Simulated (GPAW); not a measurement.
Mg:

```
Mg
1.0
     3.20930    0.00000    0.00000
    -1.60465    2.77934    0.00000
     0.00000    0.00000    5.21030
Mg
2
Cartesian
  1.6047 0.9264 3.9077
  0.0000 1.8529 1.3026
```

* Program: GPAW 26.7.0
* Task: relaxation of cell and atoms
* Functional: PBE
* Dispersion: D3(BJ)
* Potentials or basis: GPAW PAW data sets (gpaw-data 1.2.1)
* Cutoff: 800 eV
* Basis: pw
* k mesh: 7 × 7 × 4
* Occupations: fermi-dirac, width 0.05 eV
* Spin: no spin polarisation

At the start: pressure -2.2 GPa; volume 23.24 Å³/atom.

**Question.** How do energy, volume and symmetry change on relaxing?

**Answer.** Over 8 steps the energy falls by 16.2 meV/atom and the volume is 21.90 Å³/atom (-5.7 %); space group P6_3/mmc (No. 194, to 0.05 Å).

The path:
```csv
step,energy change (eV),largest force (eV/Å),pressure (GPa),volume (Å³)
1,0.0000,0.0000,-2.24,46.47
2,-0.0059,0.0000,-2.03,46.15
3,-0.0296,0.0001,0.52,43.09
4,-0.0301,0.0000,0.21,43.40
5,-0.0303,0.0000,0.14,43.49
6,-0.0313,0.0001,-0.13,43.80
7,-0.0324,0.0001,-0.24,43.98
8,-0.0325,0.0000,-0.10,43.81
```

Final structure:
```
Mg
1.0
     3.09704    0.00000    0.00000
    -1.54852    2.68211    0.00000
     0.00000    0.00000    5.27355
Mg
2
Direct
  0.66667 0.33333 0.75000
  0.33333 0.66667 0.25000
```

Caveat: the real-space grid changes only in steps as the cell moves; pairwise dispersion overbinds metals, which lowers pressure and volume.

A run of the PBE+D3(BJ) cell relaxation behind this (2 atoms in its input) needed 61 s of wall time on one thread of Intel Xeon 6975P-C (Granite Rapids). The host was shared with other jobs, which can slow a run.
